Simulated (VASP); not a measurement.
## GaAs: band structure with PBE

The system is GaAs.

```xyz
4
Lattice="3.9936 0.0000 0.0000 -1.9968 3.4586 0.0000 0.0000 0.0000 6.5861" Properties=species:S:1:pos:R:3 pbc="T T T"
As    1.9968    1.1529    5.7564
As    0.0000    2.3057    2.4633
Ga    1.9968    1.1529    3.2929
Ga    0.0000    2.3057    6.5860
```

Measurements of this composition are mostly on another form, of space group No. 216.

- Program: VASP 6.6.1
- Task: band structure
- Functional: PBE
- Potentials or basis: VASP PAW PBE potentials, release 64 (As, Ga_d)
- Cutoff: 520 eV
- k mesh: 8 × 8 × 4
- Occupations: fermi-dirac, width 0.05 eV
- Spin: no spin polarisation
- Further INCAR settings: ALGO = Normal; EDIFF = 1e-06

- Band gap on the k mesh: 0.47 eV, direct
- Band gap along the path: 0.47 eV, direct

Levels at the corners of the path, in eV from the valence-band top:
| point | band 16 | band 17 | band 18 | band 19 | band 20 | band 21 |
| --- | --- | --- | --- | --- | --- | --- |
| Γ | -0.18 | 0.00 | 0.00 | 0.47 | 0.70 | 3.48 |
| M | -2.72 | -2.42 | -1.22 | 1.32 | 2.29 | 3.79 |
| M | -2.72 | -2.42 | -1.22 | 1.32 | 2.29 | 3.79 |
| K | -3.07 | -3.07 | -2.83 | 2.22 | 4.70 | 4.70 |
| K | -3.07 | -3.07 | -2.83 | 2.22 | 4.70 | 4.70 |
| Γ | -0.18 | 0.00 | 0.00 | 0.47 | 0.70 | 3.48 |
| Γ | -0.18 | 0.00 | 0.00 | 0.47 | 0.70 | 3.48 |
| A | -0.71 | -0.71 | -0.71 | 1.43 | 1.43 | 4.29 |
| A | -0.71 | -0.71 | -0.71 | 1.43 | 1.43 | 4.29 |
| L | -2.21 | -2.10 | -2.10 | 1.28 | 1.28 | 2.91 |
| L | -2.21 | -2.10 | -2.10 | 1.28 | 1.28 | 2.91 |
| H | -3.85 | -1.75 | -1.75 | 2.04 | 2.04 | 4.73 |
| H | -3.85 | -1.75 | -1.75 | 2.04 | 2.04 | 4.73 |
| A | -0.71 | -0.71 | -0.71 | 1.43 | 1.43 | 4.29 |
| L | -2.21 | -2.10 | -2.10 | 1.28 | 1.28 | 2.91 |
| M | -2.72 | -2.42 | -1.22 | 1.32 | 2.29 | 3.79 |
| K | -3.07 | -3.07 | -2.83 | 2.22 | 4.70 | 4.70 |
| H | -3.85 | -1.75 | -1.75 | 2.04 | 2.04 | 4.73 |

Run time: 2.3 min on 1 thread of AMD EPYC 9R45 (Zen 5) (shared host), peak memory 0.41 GiB.

Caveat: the log is that of the step along the path at fixed density, whose energy, stress, charges and moments have no meaning. As with any semilocal functional, this PBE gap is likely too small.
